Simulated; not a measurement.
Crystal: ScAs.

```
As Sc
1.0
     0.00000    2.73200    2.73200
     2.73200    0.00000    2.73200
     2.73200    2.73200    0.00000
As Sc
1 1
Direct
  0.50000 0.50000 0.50000
  0.00000 0.00000 0.00000
```

| Property | Result |
| --- | --- |
| Program | unnamed code |
| Task | relaxation of cell and atoms |
| Functional | BLYP |
| Dispersion | D3(BJ) |
| Potentials or basis | all-electron LAPW, scalar-relativistic |
| Basis error allowed | 0.001 eV/atom |
| k mesh | 8 × 8 × 8 |
| Occupations | fermi-dirac, width 0.05 eV |
| Spin | no spin polarisation |

At the start: volume 20.39 Å³/atom.

Task: How do energy, volume and symmetry change on relaxing?

Result: Over 5 steps the energy falls by 10.1 meV/atom and the volume is 19.55 Å³/atom (-4.1 %); space group Fm-3m (No. 225, to 0.05 Å).

Step by step:
```
step  energy change (eV)  largest force (eV/Å)  volume (Å³)
   1              0.0000                0.0000        40.78
   2             -0.0093                0.0000        37.93
   3             -0.0201                0.0000        39.17
   4             -0.0201                0.0000        39.10
   5             -0.0201                0.0000        39.10
```

Final structure:
```
As Sc
1.0
     0.00000    2.69386    2.69386
     2.69386    0.00000    2.69386
     2.69386    2.69386    0.00000
As Sc
1 1
Direct
  0.50000 0.50000 0.50000
  0.00000 0.00000 0.00000
```

Timing: the BLYP+D3(BJ) cell relaxation behind this (2 atoms in its input) needed 22 s of wall time on one thread of Arm Neoverse V1, with a peak memory of 0.29 GiB. Launch command: `dft run input.yaml --threads 1 --pin off --max-ram 3072MiB --backend cpu --events-out ev --progress --plain --runs-dir out`. The host was shared, and the program was a development build.
